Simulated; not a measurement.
Runs of the program on RhPb. Symmetry: P6/mmm, No. 191, hexagonal system. The conventional cell has a = 5.678 Å, b = 5.678 Å, c = 4.428 Å, α = 90.00°, β = 90.00°, γ = 120.00°. Pb (site symmetry 6/mmm) is surrounded by 6 Rh at 2.84 Å. Around Pb (site symmetry -6m2) lie 6 Rh at 2.75 Å. Around Rh (site symmetry mmm) lie 6 Pb at 2.75 to 2.84 Å and 4 Rh at 2.84 Å.

```csv
level,cutoff (eV),gap on the mesh (eV),pressure (GPa),relaxed volume (Å³/atom)
revPBE,420,none,0.0,21.98
LDA,420,none,0.0,20.07
BLYP,420,none,0.0,23.07
PBEsol,420,none,0.0,(a)
r2SCAN,500,none,0.0,(b)
PBE,420,none,0.0,21.59
RPBE,420,none,0.0,22.15
```

Alike in all rows: task relaxation of cell and atoms; potentials or basis built-in PAW; no spin polarisation; cell relaxed; k mesh 6 × 6 × 6; smearing fermi-dirac 0.05 eV.

**Question.** Estimate the missing entries.

**Answer.** (a) 20.57; (b) 20.96.

Caveats: the plane-wave basis is chosen anew once the cell has moved, so the energies of steps on either side of that aren't comparable; the PAW data sets come from PBE, with cores solved anew for the run's functional, which leaves a small shift of forces and pressure (some runs).

A k mesh can miss the band edges, and the runs leave out spin-orbit coupling on Pb, Rh.

A gap of «none» marks a metal or a gap under the smearing width.

Wall-clock times with 6 atoms in the input: PBEsol cell relaxation, 36 s; BLYP cell relaxation, 38 s; LDA cell relaxation, 42 s; PBE cell relaxation, 44 s; revPBE cell relaxation, 46 s; RPBE cell relaxation, 50 s; r2SCAN cell relaxation, 80 s. They ran on 2 threads of Arm Neoverse V2. The times give a sense of scale, and aren't a controlled comparison. The hosts were shared, so the times are rough. The program was a development build.
